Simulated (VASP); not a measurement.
Crystal: NiS.

```
Ni S
1.0
     3.42500    0.00000    0.00000
    -1.71250    2.96614    0.00000
     0.00000    0.00000    5.34000
Ni S
2 2
Direct
  0.00000 0.00000 0.00000
  0.00000 0.00000 0.50000
  0.33333 0.66667 0.25000
  0.66667 0.33333 0.75000
```

Base run:

```yaml
Program: VASP 6.6.1
Functional: LDA
Potentials_or_basis: VASP PAW LDA potentials, release 64 (Ni, S)
Cutoff: 520 eV
k_mesh: 6 × 6 × 4
Occupations: gaussian, width 0.05 eV
Spin: no spin polarisation
Hubbard_terms: Ni d U = 4 eV
```

Its results: band gap on the k mesh none (metal or under the smearing width); pressure -16.3 GPa.

After a change of settings the same cell gave: band gap on the k mesh none (metal or under the smearing width); pressure -16.0 GPa; net moment 0.50 μB per cell. Which change was it?
A. spin from no spin polarisation to non-collinear spin, random start; further incar settings from ALGO = Normal; EDIFF = 1e-07 to ALGO = Normal; EDIFF = 1e-07; NBANDS = 46
B. spin from no spin polarisation to collinear spin, antiferromagnetic start; further incar settings from ALGO = Normal; EDIFF = 1e-07 to ALGO = Fast; EDIFF = 1e-07; NBANDS = 28
C. spin from no spin polarisation to collinear spin, zero start
D. spin from no spin polarisation to collinear spin, random start; further incar settings from ALGO = Normal; EDIFF = 1e-07 to ALGO = Normal; EDIFF = 1e-06

A.

Caveats: U without spin polarisation on a metal has little footing (some runs).

Wall times with 4 atoms in the input: LDA single point, 18 s; LDA+U single point (5 runs), 18 s to 13 min each. They ran on one MPI rank of Intel Xeon Platinum 8488C (Sapphire Rapids). Launch command of the longest: `mpirun -np 1 vasp_ncl > vasp.out`. The times give a sense of scale, and aren't a controlled comparison. The hosts were shared with other jobs, which can slow a run.
